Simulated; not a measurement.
Random displacements in GaN

The calculation used an electronic-structure code, DFT PBE, scalar-relativistic, plane waves, PAW. Cutoff 420 eV, Γ-centred 6×6×6 k-points, Gaussian smearing of 0.05 eV. No spin polarisation. Energies are free energies at this smearing, counted from the undisturbed cell; pressure is positive in compression.

The undisturbed cell (relaxed at this level; this zinc-blende form isn't the usual structure):

```
CELL_PARAMETERS angstrom
4.54848 0.00000 0.00000
0.00000 -4.54848 0.00000
0.00000 0.00000 -4.54848
ATOMIC_POSITIONS crystal
Ga 0.00000 0.00000 0.00000
Ga 0.50000 0.50000 0.00000
Ga 0.50000 0.00000 0.50000
Ga 0.00000 0.50000 0.50000
N 0.75000 0.75000 0.75000
N 0.25000 0.25000 0.75000
N 0.25000 0.75000 0.25000
N 0.75000 0.25000 0.25000
```

The atoms are displaced (Å, in the unstrained cell):

| atom | ux | uy | uz |
| --- | --- | --- | --- |
| Ga1 | 0.101 | -0.164 | -0.335 |
| Ga2 | 0.246 | -0.306 | -0.064 |
| Ga3 | -0.161 | 0.217 | 0.131 |
| Ga4 | 0.105 | 0.045 | 0.231 |
| N5 | 0.010 | -0.511 | 0.405 |
| N6 | -0.226 | 0.119 | -0.132 |
| N7 | 0.137 | 0.409 | -0.239 |
| N8 | -0.211 | 0.189 | 0.003 |

Strain (Voigt, engineering shear): (0.0209, 0.0447, -0.0308, 0.0121, 0.0315, -0.0056).

What are the energy change, the stress and the forces?

ΔE = 1135.7 meV/atom; stress (xx, yy, zz, yz, xz, xy; compression positive) (35.08, 5.06, 13.77, -3.86, -4.67, -6.72) GPa.
```tsv
atom	Fx (eV/Å)	Fy	Fz
Ga1	-1.82	1.57	1.98
Ga2	0.02	2.62	2.55
Ga3	-6.03	-5.69	0.53
Ga4	-8.14	5.41	-6.65
N5	8.06	6.36	-7.61
N6	2.51	-2.05	2.35
N7	4.15	-5.20	5.88
N8	1.25	-3.01	0.96
```

Cost: 1 run of about 0.37 core-minutes, on Intel Xeon 6975P-C (Granite Rapids) (shared hosts).